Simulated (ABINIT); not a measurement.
# HgS (F-43m) in ABINIT: settings compared

The runs below take HgS through band structure, with AM05, r2SCAN, SCAN.

Program: ABINIT 10.8.3 (patched build). These are calculated values, not measurements. Logs are shortened: lines on timing, memory, paths and dates and some standing lists are left out, and cuts for length are marked. The log counts tension as positive stress, the text compression.

### 1 Starting point

The structure is cubic, space group F-43m (No. 216). Conventional cell: a = 5.852 Å, b = 5.852 Å, c = 5.852 Å, α = 90.00°, β = 90.00°, γ = 90.00°. Hg (site symmetry -43m) is surrounded by 4 S at 2.53 Å. S (site symmetry -43m) has 4 Hg at 2.53 Å as nearest neighbours.

Measurements of this composition are mostly on another form, of space group No. 152.

### 2 Band structure, AM05

Contents of run.abi:

```
# Datasets: ground state, then fixed potential
ndtset 2

# Pseudopotentials
pp_dirpath "./"
pseudos "Hg.GGA_PBE-JTH.xml, S.GGA_PBE-JTH.xml"

# Structure
acell 3*1.0
rprim
     0.0000000000     5.5290551817     5.5290551817
     5.5290551817     0.0000000000     5.5290551817
     5.5290551817     5.5290551817     0.0000000000
ntypat 2
znucl 80 16
natom 2
typat 1 2
xred
     0.0000000000     0.0000000000     0.0000000000
     0.7500000000     0.7500000000     0.7500000000

# Plane-wave basis
ecut 24.0
pawecutdg 46.0
pawxcdev 0

# Exchange and correlation
ixc -120135

# Bands and occupations
occopt 3
tsmear 0.05 eV

# SCF cycle
nstep 100

# Output
iomode 3
prtwf 0
prteig 0
prtebands 0
enunit 1
prtden1 1

# Dataset 1
kptopt1 1
ngkpt1 8 8 8
nshiftk1 1
shiftk1 0.0 0.0 0.0
nband1 13
tolvrs1 1.0e-9

# Dataset 2: bands along G-X-W-K-G-L-U-W-L-K
iscf2 -2
getden2 1
nband2 19
nbdbuf2 4
tolwfr2 1.0e-11
kptopt2 -9
ndivsm2 5
prteig2 1
kptbounds2
     0.0000000000     0.0000000000     0.0000000000
     0.5000000000     0.0000000000     0.5000000000
     0.5000000000     0.2500000000     0.7500000000
     0.3750000000     0.3750000000     0.7500000000
     0.0000000000     0.0000000000     0.0000000000
     0.5000000000     0.5000000000     0.5000000000
     0.6250000000     0.2500000000     0.6250000000
     0.5000000000     0.2500000000     0.7500000000
     0.5000000000     0.5000000000     0.5000000000
     0.3750000000     0.3750000000     0.7500000000
```

Potentials or basis: JTH PAW PBE v2.0.

Command:

```bash
$ abinit run.abi > log 2>&1
```

run.abo:

```text
.Version 10.8.3 of ABINIT
 DATASET    1 : space group F-4 3 m (#216); Bravais cF (face-center cubic)
================================================================================
 Values of the parameters that define the memory need for DATASET  1.
     intxc =       0    ionmov =       0      iscf =      17    lmnmax =      18
     lnmax =       6     mgfft =      36  mpssoang =       3    mqgrid =    3001
     natom =       2  nloc_mem =       2    nspden =       1   nspinor =       1
    nsppol =       1      nsym =      24    n1xccc =       1    ntypat =       2
    occopt =       3   xclevel =       2
       mpw =        1924          nfft =       46656          nkpt =          29
 PAW method is used; the additional fine FFT grid is defined by:
   mgfftf=        48    nfftf =    110592
================================================================================
================================================================================

 DATASET    2 : space group F-4 3 m (#216); Bravais cF (face-center cubic)
================================================================================
 Values of the parameters that define the memory need for DATASET  2.
     intxc =       0    ionmov =       0      iscf =      -2    lmnmax =      18
     lnmax =       6     mgfft =      36  mpssoang =       3    mqgrid =    3001
     natom =       2  nloc_mem =       2    nspden =       1   nspinor =       1
    nsppol =       1      nsym =      24    n1xccc =       1    ntypat =       2
    occopt =       3   xclevel =       2
       mpw =        1924          nfft =       46656          nkpt =          87
 PAW method is used; the additional fine FFT grid is defined by:
   mgfftf=        48    nfftf =    110592
================================================================================
================================================================================

--------------------------------------------------------------------------------
------------- Echo of variables that govern the present computation ------------
--------------------------------------------------------------------------------
 -outvars: echo values of preprocessed input variables --------
            acell      1.0000000000E+00  1.0000000000E+00  1.0000000000E+00 Bohr
              amu      2.00590000E+02  3.20660000E+01
             ecut      2.40000000E+01 Hartree
           enunit           1
           getden1          0
           getden2          1
             iscf1         17
             iscf2         -2
                       outvar_i_n : Printing only first  50 k-points.
              ixc     -120135
           jdtset        1    2
                       outvar_i_n : Printing only first  50 k-points.
           kptopt1          1
           kptopt2         -9
         kptrlatt        8    0    0      0    8    0      0    0    8
          kptrlen1     6.25541186E+01
          kptrlen2     3.00000000E+01
            natom           2
            nband1         13
            nband2         19
           nbdbuf1          0
           nbdbuf2          4
           ndtset           2
           ndivsm1          0
           ndivsm2          5
            ngfft          36      36      36
          ngfftdg          48      48      48
             nkpt1         29
             nkpt2         87
            nstep         100
             nsym          24
           ntypat           2
           occopt           3
        pawecutdg      4.60000000E+01 Hartree
         pawxcdev           0
        prtebands           0
           prteig1          0
           prteig2          1
            prtwf           0
            rprim      0.0000000000E+00  5.5290551817E+00  5.5290551817E+00
                       5.5290551817E+00  0.0000000000E+00  5.5290551817E+00
                       5.5290551817E+00  5.5290551817E+00  0.0000000000E+00
           shiftk1     0.00000000E+00  0.00000000E+00  0.00000000E+00
           shiftk2     5.00000000E-01  5.00000000E-01  5.00000000E-01
          spgroup         216
           tolvrs1     1.00000000E-09
           tolvrs2     0.00000000E+00
           tolwfr1     0.00000000E+00
           tolwfr2     1.00000000E-11
           tsmear      1.83746611E-03 Hartree
            typat      1  2
[... 250 lines left out ...]
         ecut(hartree)=     46.000   => boxcut(ratio)=   2.01063
--------------------------------------------------------------------------------

================================================================================
 Non-SCF case, kpt    1 (  0.00000  0.00000  0.00000), residuals and eigenvalues=
  3.70E-12  4.20E-12  6.45E-12  8.37E-12  4.16E-12  4.07E-12  9.86E-12  5.62E-12
  9.08E-12  6.34E-12  1.39E-12  2.87E-12  7.80E-12  5.73E-12  4.53E-12  3.59E-11
  6.21E-12  5.47E-11  3.72E-10
 -3.6762E-01 -1.4246E-01 -1.4246E-01 -1.4246E-01 -1.0896E-01 -1.0896E-01
  1.0264E-01  1.1987E-01  1.1987E-01  1.1987E-01  3.3799E-01  3.3799E-01
  3.3799E-01  4.8597E-01  5.3952E-01  5.3952E-01  6.0260E-01  6.0260E-01
  6.0260E-01
 Non-SCF case, kpt    2 (  0.03571  0.00000  0.03571), residuals and eigenvalues=
  8.69E-12  5.60E-12  4.27E-12  7.97E-12  3.30E-12  4.90E-12  4.44E-12  7.79E-12
  8.90E-12  7.91E-12  6.43E-12  4.70E-12  9.39E-12  5.73E-12  6.55E-12  9.48E-12
[... 671 lines left out ...]
  6.98E-12  8.39E-12  7.52E-12  5.15E-12  5.00E-12  8.32E-12  7.38E-12  9.91E-11
  3.43E-10  9.71E-10  1.45E-08
 -3.4164E-01 -1.3310E-01 -1.2463E-01 -1.1518E-01 -1.0648E-01 -8.7430E-02
 -6.8464E-02  1.3605E-02  5.3658E-02  2.4017E-01  2.9954E-01  4.1194E-01
  4.2380E-01  4.5990E-01  5.4285E-01  6.1637E-01  6.5507E-01  6.6140E-01
  6.9553E-01
 Non-SCF case, kpt   87 (  0.37500  0.37500  0.75000), residuals and eigenvalues=
  4.28E-12  9.53E-12  6.45E-12  7.63E-12  6.73E-12  7.50E-12  8.98E-12  3.59E-12
  4.25E-12  5.78E-12  5.05E-12  3.90E-12  8.55E-12  7.85E-12  8.11E-12  4.89E-11
  1.07E-10  2.91E-10  2.90E-08
 -3.4121E-01 -1.3331E-01 -1.2353E-01 -1.1629E-01 -1.0605E-01 -8.5203E-02
 -6.9746E-02  1.3296E-02  4.9856E-02  2.4100E-01  2.9289E-01  4.1991E-01
  4.3188E-01  4.5548E-01  5.4702E-01  6.1495E-01  6.4338E-01  6.6415E-01
  7.0506E-01

--- !ResultsGS
iteration_state: {dtset: 2, }
comment   : Summary of ground state results
lattice_vectors:
- [  0.0000000,   5.5290552,   5.5290552, ]
- [  5.5290552,   0.0000000,   5.5290552, ]
- [  5.5290552,   5.5290552,   0.0000000, ]
lattice_lengths: [   7.81926,    7.81926,    7.81926, ]
lattice_angles: [ 60.000,  60.000,  60.000, ] # degrees, (23, 13, 12)
lattice_volume:   3.3805142E+02
convergence: {deltae:  0.000E+00, res2:  0.000E+00, residm:  9.996E-12, diffor:  0.000E+00, }
etotal    :  -5.25538962E+01
entropy   :   0.00000000E+00
fermie    :   1.21953256E-01
cartesian_stress_tensor: null
pressure_GPa: null
xred      :
- [  0.0000E+00,   0.0000E+00,   0.0000E+00, Hg]
- [  7.5000E-01,   7.5000E-01,   7.5000E-01,  S]
cartesian_forces: null
force_length_stats: {min: null, max: null, mean: null, }
...

 Integrated electronic density in atomic spheres:
 ------------------------------------------------
 Atom  Sphere_radius  Integrated_density
    1        2.40020          9.98632121
    2        1.90380          3.51901155

================================================================================

 ----iterations are completed or convergence reached----

 Mean square residual over all n,k,spin=   66.805E-13; max=  99.961E-13
 reduced coordinates (array xred) for    2 atoms
       0.000000000000      0.000000000000      0.000000000000
       0.750000000000      0.750000000000      0.750000000000

 cartesian coordinates (angstrom) at end:
    1      0.00000000000000     0.00000000000000     0.00000000000000
    2      4.38877499699378     4.38877499699378     4.38877499699378
 length scales=  1.000000000000  1.000000000000  1.000000000000 bohr
              =  0.529177210544  0.529177210544  0.529177210544 angstroms
 Eigenvalues (   eV  ) for nkpt=  87  k points:
 kpt#   1, nband= 19, wtk=  1.00000, kpt=  0.0000  0.0000  0.0000 (reduced coord)
 -10.00347   -3.87662   -3.87662   -3.87662   -2.96497   -2.96497    2.79287    3.26184
   3.26184    3.26184    9.19728    9.19728    9.19728   13.22403   14.68111   14.68111
  16.39772   16.39772   16.39772
 kpt#   2, nband= 19, wtk=  1.00000, kpt=  0.0357  0.0000  0.0357 (reduced coord)
  -9.99474   -3.87784   -3.87059   -3.87059   -2.96786   -2.96300    2.58046    3.22631
   3.22631    3.48246    9.10657    9.23763    9.23763   13.36204   14.47628   14.68023
  16.44574   16.44574   16.45100
 kpt#   3, nband= 19, wtk=  1.00000, kpt=  0.0714  0.0000  0.0714 (reduced coord)
  -9.96891   -3.88101   -3.85263   -3.85263   -2.97625   -2.95718    2.23765    3.12331
   3.12331    3.84809    8.86861    9.35590    9.35590   13.72009   14.02794   14.67763
  16.56685   16.58895   16.58895
 kpt#   4, nband= 19, wtk=  1.00000, kpt=  0.1071  0.0000  0.1071 (reduced coord)
  -9.92706   -3.88471   -3.82308   -3.82308   -2.98923   -2.94778    1.88081    2.96255
   2.96255    4.23711    8.55057    9.54469    9.54469   13.42686   14.32687   14.67384
  16.72045   16.82472   16.82472
 kpt#   5, nband= 19, wtk=  1.00000, kpt=  0.1429  0.0000  0.1429 (reduced coord)
[... 317 lines left out ...]
   1.72091    6.31040    8.53490   10.67443   10.99391   13.19482   14.73016   16.24803
  17.37060   18.23784   18.69169
 kpt#  85, nband= 19, wtk=  1.00000, kpt=  0.4028  0.4028  0.6944 (reduced coord)
  -9.31582   -3.62202   -3.43220   -3.10840   -2.90462   -2.44698   -1.84427    0.48130
   1.58449    6.45931    8.33568   10.91632   11.27221   12.81987   14.72073   16.58247
  17.84863   18.08469   18.65076
 kpt#  86, nband= 19, wtk=  1.00000, kpt=  0.3889  0.3889  0.7222 (reduced coord)
  -9.29642   -3.62182   -3.39124   -3.13426   -2.89754   -2.37909   -1.86300    0.37021
   1.46010    6.53523    8.15079   11.20946   11.53218   12.51460   14.77163   16.77221
  17.82542   17.99765   18.92622
 kpt#  87, nband= 19, wtk=  1.00000, kpt=  0.3750  0.3750  0.7500 (reduced coord)
  -9.28485   -3.62766   -3.36132   -3.16453   -2.88567   -2.31849   -1.89788    0.36182
   1.35666    6.55804    7.96990   11.42628   11.75216   12.39427   14.88509   16.73368
  17.50738   18.07236   19.18574

== END DATASET(S) ==============================================================
================================================================================

 -outvars: echo values of variables after computation  --------
            acell      1.0000000000E+00  1.0000000000E+00  1.0000000000E+00 Bohr
           etotal1    -5.2553896243E+01
            fcart1    -1.5218723716E-30 -1.5218723716E-30  4.5656171149E-30
                       1.5218723716E-30  1.5218723716E-30 -4.5656171149E-30
            rprim      0.0000000000E+00  5.5290551817E+00  5.5290551817E+00
                       5.5290551817E+00  0.0000000000E+00  5.5290551817E+00
                       5.5290551817E+00  5.5290551817E+00  0.0000000000E+00
           strten1    -5.1955192763E-05 -5.1955192763E-05 -5.1955192763E-05
                       0.0000000000E+00  0.0000000000E+00  0.0000000000E+00
           xangst      0.0000000000E+00  0.0000000000E+00  0.0000000000E+00
                       4.3887749970E+00  4.3887749970E+00  4.3887749970E+00
             xred      0.0000000000E+00  0.0000000000E+00  0.0000000000E+00
                       7.5000000000E-01  7.5000000000E-01  7.5000000000E-01
 Calculation completed.
```

It took 3.1 min on 1 thread of Intel Xeon Platinum 8375C at 2.90GHz (Ice Lake), shared host; peak memory 0.16 GiB.

Results:

```
Free energy                                           : -1430.0644 eV
Pressure                                              : 1.5 GPa
Band gap on the k mesh                                : none (metal or under the smearing width)
Valence electrons inside the program's atomic spheres : Hg 9.99; S 3.52
```

Levels at the corners of the path, in eV from the Fermi level:
| point | band 6 | band 7 | band 8 | band 9 | band 10 | band 11 | band 12 | band 13 |
| --- | --- | --- | --- | --- | --- | --- | --- | --- |
| Γ | -6.28 | -0.53 | -0.06 | -0.06 | -0.06 | 5.88 | 5.88 | 5.88 |
| X | -5.84 | -4.98 | -2.41 | -2.41 | 3.13 | 3.36 | 8.51 | 10.15 |
| W | -5.49 | -5.27 | -2.90 | -2.40 | 3.73 | 5.25 | 6.67 | 7.84 |
| K | -5.64 | -5.22 | -2.96 | -1.96 | 3.24 | 4.65 | 8.11 | 8.43 |
| Γ | -6.28 | -0.53 | -0.06 | -0.06 | -0.06 | 5.88 | 5.88 | 5.88 |
| L | -5.87 | -5.62 | -1.04 | -1.04 | 1.51 | 6.64 | 6.64 | 6.91 |
| U | -5.64 | -5.22 | -2.96 | -1.96 | 3.24 | 4.65 | 8.11 | 8.43 |
| W | -5.49 | -5.27 | -2.90 | -2.40 | 3.73 | 5.25 | 6.67 | 7.84 |
| L | -5.87 | -5.62 | -1.04 | -1.04 | 1.51 | 6.64 | 6.64 | 6.91 |
| K | -5.64 | -5.22 | -2.96 | -1.96 | 3.24 | 4.65 | 8.11 | 8.43 |

Caveat: the PAW data sets were made with another functional, which shifts forces and pressure a little; spin-orbit coupling is left out, which moves the levels of the heavy elements.

### 3 Band structure, r2SCAN

Edit run.abi of step 2 so:

```diff
@@ -24,6 +24,7 @@
 pawecutdg 46.0
-pawxcdev 0
 
 # Exchange and correlation
-ixc -120135
+ixc -497498
+usekden 1
+pawxcdev 0
 
@@ -43,2 +44,3 @@
 prtden1 1
+prtkden1 1
 
@@ -50,3 +52,3 @@
 nband1 13
-tolvrs1 1.0e-9
+tolvrs1 1.0e-7
 
@@ -55,2 +57,3 @@
 getden2 1
+getkden2 1
 nband2 19
```

Potentials or basis: JTH PAW PBE v2.0.

Command:

```bash
$ abinit run.abi > log 2>&1
```

Wall time 11 min (1 thread of Intel Xeon Platinum 8375C at 2.90GHz (Ice Lake), shared host); peak memory 0.16 GiB.

The run converged. Its results:

| Quantity | Value |
| --- | --- |
| Free energy | 4.7966 eV |
| Pressure | 2.8 GPa |
| Band gap on the k mesh | none (metal or under the smearing width) |
| Valence electrons inside the program's atomic spheres | Hg 9.98; S 3.53 |

Levels at the corners of the path, in eV from the Fermi level:
```csv
point,band 6,band 7,band 8,band 9,band 10,band 11,band 12,band 13
Γ,-6.46,-0.24,-0.06,-0.06,-0.06,6.39,6.39,6.39
X,-6.02,-5.02,-2.47,-2.47,3.43,3.65,8.90,10.86
W,-5.68,-5.33,-2.96,-2.47,4.10,5.55,7.21,8.15
K,-5.81,-5.29,-3.02,-2.01,3.57,4.98,8.46,9.01
Γ,-6.46,-0.24,-0.06,-0.06,-0.06,6.39,6.39,6.39
L,-6.05,-5.72,-1.07,-1.07,1.83,7.12,7.12,7.28
U,-5.81,-5.29,-3.02,-2.01,3.57,4.98,8.46,9.01
W,-5.68,-5.33,-2.96,-2.47,4.10,5.55,7.21,8.15
L,-6.05,-5.72,-1.07,-1.07,1.83,7.12,7.12,7.28
K,-5.81,-5.29,-3.02,-2.01,3.57,4.98,8.46,9.01
```

Caveat: totals of a meta-GGA on PAW files have another zero than those of a GGA; the PAW data sets were made with another functional, which shifts forces and pressure a little; spin-orbit coupling is left out, which moves the levels of the heavy elements.

[end of part 1 of 2]
